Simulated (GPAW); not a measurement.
Write an ASE script for GPAW 26.7.0 that does the following.

```
Task                : relaxation of cell and atoms
Functional          : RPBE
Dispersion          : D3(BJ)
Potentials or basis : the program's PAW data sets (release 1.2.1) made for this functional
Cutoff              : 600 eV
Basis               : pw
k mesh              : 8 × 8 × 8
Occupations         : fermi-dirac, width 0.05 eV
Spin                : no spin polarisation
Target pressure     : -2 GPa
Maxiter             : 150
Optimizer           : BFGS
Fmax                : 0.02 eV/Å
Max steps           : 40
Target pressure     : -2 GPa
Convergence         : density=1e-05 forces=0.0001
```

The structure of InP lies in InP.xyz:

```xyz
2
Lattice="0.0000000000 2.9305000000 2.9305000000 2.9305000000 0.0000000000 2.9305000000 2.9305000000 2.9305000000 0.0000000000" Properties=species:S:1:pos:R:3 pbc="T T T"
In     0.0000000000      0.0000000000      0.0000000000
P      4.3957500000      4.3957500000      4.3957500000
```

One way to write it, as run:

run.py

```python
from ase.calculators.mixing import SumCalculator
from ase.filters import FrechetCellFilter
from ase.io import read, write
from ase.optimize import BFGS
from ase.units import GPa
from dftd3.ase import DFTD3
from gpaw import GPAW, PW

atoms = read('InP.xyz')

calc = GPAW(mode=PW(600),
            xc='RPBE',
            kpts={'size': (8, 8, 8), 'gamma': True},
            occupations={'name': 'fermi-dirac', 'width': 0.05},
            nbands=18,
            convergence={'density': 1e-05, 'forces': 0.0001},
            maxiter=150,
            txt='gpaw.txt')
atoms.calc = SumCalculator([calc, DFTD3(method='rpbe', damping='d3bj')])
opt = BFGS(FrechetCellFilter(atoms, scalar_pressure=-2 * GPa), trajectory='relax.traj', logfile='-')
done = opt.run(fmax=0.02, steps=40)
calc.write('gs.gpw')
write('result.traj', atoms)
print('Converged:', done)
print('Cell:', atoms.cell.cellpar().round(4))
print('Volume:', round(atoms.get_volume(), 4))
print(atoms.get_scaled_positions().round(5))
```

Potentials or basis: the program's PAW data sets (release 1.2.1) made for this functional, pw.

Launch:

```sh
$ OMP_NUM_THREADS=1 python run.py
```

Results of the run:

The relaxed volume is 23.85 Å³/atom. The relaxed cell is a = 4.071 Å, b = 4.071 Å, c = 4.071 Å, α = 60.00°, β = 60.00°, γ = 60.00°. The space group after relaxing (to 0.05 Å) is F-43m (No. 216) and the energy change on relaxing (the enthalpy is what falls) is -31.1 meV/atom. The ionic steps are 4. The pressure after relaxing is -2.0 GPa. The band gap on the k mesh is 1.14 eV, direct and the dispersion energy per atom is -1.504 eV.

Caveat: the real-space grid changes only in steps as the cell moves; spin-orbit coupling is left out, which moves the levels of the heavy elements.

Wall time 62 s on 1 thread of Arm Neoverse V1, on a shared host, peak memory 0.22 GiB.
